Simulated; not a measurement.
Clean, relaxed (100) surface of Au, space group Fm-3m (No. 225) (top face towards +c; atoms held fixed, by place in the list: 1, 2, 3, 4, 5, 6, 7, 8):

```yaml
crystal:
  lattice:
    - [5.80279, 0.00000, 0.00000]
    - [0.00000, 5.80279, 0.00000]
    - [0.00000, 0.00000, 23.15479]
  atoms:
    - { symbol: Au, position: [0.25000, 0.25000, 0.36709] }
    - { symbol: Au, position: [0.25000, 0.75000, 0.36709] }
    - { symbol: Au, position: [0.75000, 0.25000, 0.36709] }
    - { symbol: Au, position: [0.75000, 0.75000, 0.36709] }
    - { symbol: Au, position: [0.50000, 0.50000, 0.45570] }
    - { symbol: Au, position: [0.50000, 0.00000, 0.45570] }
    - { symbol: Au, position: [0.00000, 0.50000, 0.45570] }
    - { symbol: Au, position: [0.00000, 0.00000, 0.45570] }
    - { symbol: Au, position: [0.75000, 0.75000, 0.54475] }
    - { symbol: Au, position: [0.75000, 0.25000, 0.54475] }
    - { symbol: Au, position: [0.25000, 0.75000, 0.54475] }
    - { symbol: Au, position: [0.25000, 0.25000, 0.54475] }
    - { symbol: Au, position: [0.00000, 0.00000, 0.63339] }
    - { symbol: Au, position: [0.00000, 0.50000, 0.63339] }
    - { symbol: Au, position: [0.50000, 0.00000, 0.63339] }
    - { symbol: Au, position: [0.50000, 0.50000, 0.63339] }
```

Theory: DFT PBE+D3(BJ), scalar-relativistic, plane waves, PAW. Cutoff 420 eV; k points 5×5×1 on the computed 16-atom cell (Γ-centred); Gaussian smearing, width 0.10 eV; no spin polarisation. The cell repeats along c with a dipole correction in the vacuum.

HfCl3 is adsorbed on the top face, one adsorbate per 33.7 Å², and relaxed from 2 starting sites (fractions of a and b). E_ads counts from the clean slab and the free adsorbate (spin-polarised where it has unpaired electrons); negative means bound. Heights count from the highest slab atom after relaxation. Δφ is the top face's. Δp counts per cell along +c. Bonded neighbours lie within 1.25 times the sum of covalent radii (1.35 for H) and, on that scale, within 12 % of the closest. With the adsorbate the cell is lengthened along c to keep the vacuum.

```tsv
start	ends at	E_ads (eV)	height (Å)	shortest contact	Δφ (eV)	Δp (e·Å)	whole?
top (Au) at (0.00, 0.00)	(0.24, 0.78), 4 bonded neighbours (Au)	-2.84	2.18	Cl–Au 2.75 Å	+0.56	-0.099	yes
bridge (Au-Au) at (0.00, 0.25)	(0.78, 0.25), 4 bonded neighbours (Au)	-2.84	2.15	Cl–Au 2.68 Å	+0.56	-0.100	yes
```

Among the sites tried, the lowest end comes from the top (Au) at (0.00, 0.00) start; the bridge (Au-Au) at (0.00, 0.25) start ended within 0.02 eV of it, though not always at the same place; other sites may lie lower.

Each end is the local minimum or symmetric point that its start leads to. The slab is only 6.2 Å thick, so the energies aren't converged with thickness.

Spin polarisation was left out, and a magnetic state may lie lower.

Wall time of the runs, where recorded: PBE+D3(BJ) cell relaxation, 4 s on 4 threads; PBE+D3(BJ) relaxation (4 runs, 4 to 20 atoms), 71 s to 53 min each on 1 to 4 threads. They ran on Arm Neoverse V1 or Arm Neoverse V2 (where recorded). Launch command of the longest: `dft run input.yaml --threads 4 --pin off --max-ram 10240MiB --backend cpu --events-out ev --progress --plain --runs-dir out`. This isn't a like-for-like benchmark. Some hosts were shared, and the program was a development build.
